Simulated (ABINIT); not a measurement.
TiSe:

```
Se Ti
1.0
     3.55900    0.00000    0.00000
    -1.77950    3.08218    0.00000
     0.00000    0.00000    6.22000
Se Ti
2 2
Direct
  0.66667 0.33333 0.75000
  0.33333 0.66667 0.25000
  0.00000 0.00000 0.50000
  0.00000 0.00000 0.00000
```

- Program: ABINIT 10.8.3 (patched build)
- Task: single point
- Functional: PBE
- Potentials or basis: JTH PAW PBE v2.0
- Cutoff: 408 eV
- k mesh: 9 × 9 × 5
- Occupations: fermi-dirac, width 0.05 eV
- Spin: no spin polarisation

On this cell: pressure 4.8 GPa; largest force under 0.003 eV/Å; band gap on the k mesh none (metal or under the smearing width).

The same run follows on a disturbed copy (atoms moved at random, drawn with an rms of 0.05 Å):

```
Se Ti
1.0
     3.55900    0.00000    0.00000
    -1.77950    3.08218    0.00000
     0.00000    0.00000    6.22000
Se Ti
2 2
Direct
  0.65652 0.33864 0.74700
  0.33367 0.65990 0.24808
  0.99902 0.99529 0.50362
  0.98731 0.00609 0.99872
```

Task: What does the disturbed cell give?

Result: The energy (extrapolated to zero smearing) moves by +7.7 meV/atom; pressure 5.0 GPa; largest force 0.479 eV/Å; band gap on the k mesh none (metal or under the smearing width).

Forces on the atoms (eV/Å):
```
Se   0.229 -0.156  0.220
Se  -0.318  0.191  0.119
Ti  -0.256  0.149 -0.376
Ti   0.345 -0.184  0.037
```

Stress tensor (GPa, compression positive):
```
 1.06  1.00  0.10
 1.00  2.32 -0.07
 0.10 -0.07 11.66
```

Cost: of two timed runs behind this (PBE single point; inputs of 4 atoms), the shorter took 38 s of wall time and the longer 3.3 min, on one thread of Arm Neoverse V2. Launch command: `abinit run.abi > log 2>&1`. The hosts were shared with other jobs, which can slow a run.
